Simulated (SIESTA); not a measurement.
# WO3 under changes of volume

One of the cells (13.785 Å³/atom); the others are scaled copies at fixed shape and fractional positions:

```
W O
1.0
     3.80620    0.00000    0.00000
     0.00000    3.80620    0.00000
     0.00000    0.00000    3.80620
W O
1 3
Direct
  0.00000 0.00000 0.00000
  0.50000 0.00000 0.00000
  0.00000 0.50000 0.00000
  0.00000 0.00000 0.50000
```

The cell comes from a database or a generator and needn't be the stable form of this composition.

* Program: SIESTA 5.4.2
* Functional: PBEsol
* Potentials or basis: PseudoDojo 0.4 standard (PBEsol files)
* Basis: DZP (energy shift 0.003 Ry; two zetas on semicore shells)
* Grid cutoff: 800 Ry
* Energy shift: 0.003 Ry
* k mesh: 7 × 7 × 7
* Occupations: fermi-dirac, width 0.05 eV
* Spin: no spin polarisation

```tsv
volume (Å³/atom)	energy over the lowest point (meV/atom)	pressure (GPa)	gap on the mesh (eV)
12.958	87.03	25.5	0.43
13.234	?	?	?
13.510	23.12	12.2	0.39
13.785	7.01	6.7	0.37
14.061	0.00	1.6	0.35
14.337	1.19	-2.9	0.34
14.612	9.84	-7.0	0.32
```

Task: What does the run at 13.234 Å³/atom give?

Result: Energy over the lowest point 49.43 meV/atom; pressure 18.4 GPa; gap on the mesh 0.41 eV.

Worked out: A Birch-Murnaghan fit of order 3 (a polynomial in V^(-2/3)) to the other rows has its minimum at 14.16 Å³/atom with B0 = V·E''(V) = 237 GPa and B' = 4.3. It gives 49.43 meV/atom at 13.234 Å³/atom, against the run's 49.43, and -dE/dV = 18.4 GPa, against 18.4. A straight line through the other rows of the gap, of slope -0.907 eV per unit of ln V, gives 0.41 eV, against the run's 0.41.

Energies are extrapolated to zero smearing.

Caveats: short orbitals over semicore shells can move pressures by several GPa; spin-orbit coupling is left out, which moves the levels of the heavy elements; an odd mesh through Γ misses points on the zone boundary, where band edges often lie; the basis of atomic orbitals isn't converged, which shifts pressures, moduli and gaps.

Run times: 7 timed runs behind this (PBEsol single point; inputs of 4 atoms) took 37 to 47 s of wall time each (median 45 s), on one thread of Arm Neoverse V2. Launch command of the longest: `siesta < WO3.fdf > WO3.out 2>&1`. The hosts were shared with other jobs.
